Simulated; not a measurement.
**RbCl: stiffness from a series of strains**

```xyz
2
Lattice="3.7420 0.0000 0.0000 0.0000 3.7420 0.0000 0.0000 0.0000 3.7420" Properties=species:S:1:pos:R:3 pbc="T T T"
Rb    0.0000    0.0000    0.0000
Cl    1.8710    1.8710    1.8710
```

Atoms are numbered in the order listed.

The cell is COD entry 1011313, as deposited and not checked against the literature; nothing was relaxed.

All numbers below come from DFT, LDA, all-electron LAPW, scalar-relativistic.

The runs use a Γ-centred 7×7×7 k mesh, Fermi–Dirac smearing of 0.02 eV, basis error target 0.25 meV/atom, no spin polarisation.

The strain is applied along the Cartesian axes of the cell as listed (the other components stay zero). Fractional coordinates are held (clamped ions).

σ is the change of stress from the unstrained cell, whose pressure is 1.01 GPa (positive in compression); in σ tension is positive, so slopes are stress–strain coefficients at that pressure.

Only quantities that a quadratic follows smoothly over the whole series are listed; rougher ones are left out.

```
    εzz  σzz (GPa)  σxx (GPa)
-0.0200      -1.22      -0.40
 0.0000       0.00       0.00
 0.0100       0.57       0.18
 0.0200       1.11       0.35
```

Q: Fit the series and read off the stiffness at zero strain.

A: Least-squares fits y = p0 + p1 x + p2 x² to the rows give σzz (GPa): p1 = 58.3, p2 = -140; σxx (GPa): p1 = 18.7, p2 = -61. So C11 = 58 GPa and C12 = 19 GPa, which gives B = (C11 + 2 C12)/3 = 32 GPa.

Q: One run, at εzz = -0.0100, is withheld. Predict its row.

A: The fits give -0.60, -0.19; the run gave -0.60, -0.19.

Time and hardware: 5 timed runs behind this (inputs of 2 atoms) took 9.6 to 11 s of wall time each (median 11 s), on one thread of Arm Neoverse V1 or Intel Xeon Platinum 8375C (Ice Lake). Launch command: `dft run input.yaml --threads 1 --pin off --max-ram 3072MiB --backend cpu --events-out ev --progress --plain --runs-dir out`. The hosts were shared, and the program was a development build.
